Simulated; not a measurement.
Polymorphs of Ta

All numbers below come from an electronic-structure code, DFT PBE, scalar-relativistic, plane waves, PAW. All cells share a 420 eV cutoff and Γ-centred k meshes spaced at most 0.3 Å⁻¹ (0.19 for metals, 2π included).

These are static lattice energies at zero pressure. Only the structures computed here compete, so a lower one can exist. The k mesh leaves about 4 meV/atom of noise in metals. Spin–orbit coupling is left out. No run is spin-polarised.

```tsv
#	started from	space group	atoms	V (Å³/atom)	ΔE (meV/atom)	gap on mesh (eV)
1	database cell	P4_2/mnm (No. 136)	30	18.7	0	0.00
2	database cell	Im-3m (No. 229)	1	18.3	0	0.00
3	beta-tungsten (A15) type	Pm-3n (No. 223)	8	18.7	29	0.00
4	sites of a reported Ga cell, changed	Fddd (No. 70)	2	18.7	131	0.00
5	indium (bct) type	I4/mmm (No. 139)	1	18.6	167	0.00
6	omega type	P6/mmm (No. 191)	3	18.6	229	0.00
7	database cell	Fm-3m (No. 225)	1	18.8	240	0.00
8	dhcp type	P6_3/mmc (No. 194)	4	18.8	252	0.00
9	samarium (9R) type	R-3m (No. 166)	3	18.8	269	0.00
10	hcp type	P6_3/mmc (No. 194)	2	18.7	281	0.00
11	black phosphorus type, changed	Fmmm (No. 69)	2	19.1	410	0.00
12	simple hexagonal type	P6/mmm (No. 191)	1	19.8	693	0.00
13	beta-tin type	I4_1/amd (No. 141)	2	19.7	763	0.00
14	sites of a reported K cell, changed	P4/mmm (No. 123)	5	21.2	1016	0.00
15	sites of a reported P cell, changed	Pm-3m (No. 221)	1	20.7	1125	0.00
16	alpha-boron type	R-3m (No. 166)	12	25.7	1481	0.00
17	graphite type, changed	P6_3/mmc (No. 194)	4	22.5	1665	0.00
18	lonsdaleite type, changed	P6/mmm (No. 191)	2	25.2	1893	0.00
19	diamond type	Fd-3m (No. 227)	2	28.4	2896	0.00
```

The first two are tied within the noise. The first: Space group P4_2/mnm (No. 136), tetragonal, a = 10.247 Å, c = 5.335 Å. Ta on Wyckoff site i (8 atoms of the primitive cell) is coordinated by 6 Ta at 2.73–2.92 Å and 8 Ta at 3.23–3.29 Å; Ta on Wyckoff site i (8 atoms of the primitive cell) is coordinated by 12 Ta at 2.76–3.13 Å; Ta on Wyckoff site j (8 atoms of the primitive cell) is coordinated by 2 Ta at 2.66–2.67 Å, 5 Ta at 2.95–2.99 Å and 7 Ta at 3.23–3.37 Å; Ta on Wyckoff site g (4 atoms of the primitive cell) is coordinated by 2 Ta at 2.82 Å, 7 Ta at 3.04–3.13 Å and 6 Ta at 3.31–3.37 Å; around Ta on Wyckoff site a (2 atoms of the primitive cell) lie 4 Ta at 2.76 Å and 8 Ta at 2.95–3.07 Å.

```
Ta
1.0
    10.24669    0.00000    0.00000
     0.00000   10.24669    0.00000
     0.00000    0.00000    5.33516
Ta
30
Cartesian
  4.7684 8.9282 0.0000
  7.7969 4.4350 2.6676
  8.3883 1.8584 3.9977
  6.4419 9.8917 2.6676
  3.8048 0.3549 2.6676
  4.0485 6.1982 0.0000
  3.2649 3.2649 4.0050
  6.9817 6.9817 1.3302
  2.4498 5.8117 2.6676
  4.4350 7.7969 2.6676
  9.1719 9.1719 2.6676
  0.0000 0.0000 0.0000
  0.3549 3.8048 2.6676
  0.6883 2.6735 0.0000
  5.4783 1.3185 0.0000
  1.0748 1.0748 2.6676
  8.3883 1.8584 1.3374
  1.8584 8.3883 1.3374
  5.1233 5.1233 2.6676
  3.2649 3.2649 1.3302
  1.8584 8.3883 3.9977
  9.5584 7.5732 0.0000
  6.9817 6.9817 4.0050
  2.6735 0.6883 0.0000
  8.9282 4.7684 0.0000
  5.8117 2.4498 2.6676
  1.3185 5.4783 0.0000
  9.8917 6.4419 2.6676
  7.5732 9.5584 0.0000
  6.1982 4.0485 0.0000
```

The second: Space group Im-3m (No. 229), cubic, a = 3.319 Å. Ta is coordinated by 8 Ta at 2.87 Å and 6 Ta at 3.32 Å.

Run times: 39 of the runs behind this (PBE cell relaxation) needed 3 s to 6.6 min of wall time each (median 46 s), on 1 to 4 threads of various Arm Neoverse and Intel Xeon processors (where recorded). Some hosts were shared with other jobs. The program was a development build.
